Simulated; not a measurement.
Input and command of a plane-wave DFT calculation:

```yaml
crystal:
  lattice:
    - [1.616775398, 0.9334457113, 5.2193168099]
    - [-1.616775398, 0.9334457113, 5.2193168099]
    - [0.0, -1.8668914225, 5.2193168099]
  atoms:
    - { symbol: Na, position: [0.5, 0.5, 0.5] }
    - { symbol: Mo, position: [0.0, 0.0, 0.0], spin: 1.0 }
    - { symbol: O, position: [0.26510395, 0.26510395, 0.26510395] }
    - { symbol: O, position: [0.73489605, 0.73489605, 0.73489605] }
basis:
  ecutwfc: 420
kpoints:
  mp_grid: { grid: [12, 12, 12] }
hamiltonian:
  xc: pbe
  hubbard: { sites: [{ species: Mo, l: d, u_eff: 3.0 }] }
scf:
  occupations: { method: gaussian, width: 0.05 }
output:
  forces: true
  stress: true
  eigenvalues: true
  populations: true
magnetization:
  spin_polarized: true
```

```bash
dft run input.yaml --threads 1 --pin off --max-ram 2560MiB --backend cpu --events-out ev --progress --plain --runs-dir out
```

Processor: Arm Neoverse V1, 1 thread, on a host shared with other jobs.

**Question.** How long does it run, and how much memory does it take?

**Answer.** About 42 s on 1 thread of Arm Neoverse V1, with other jobs on the host, peak memory 0.68 GiB. It solves 22 bands at 189 k points (the mesh reduced by the symmetry that the task leaves, which can be less than the crystal's) with about 923 plane waves, in 15 SCF iterations.
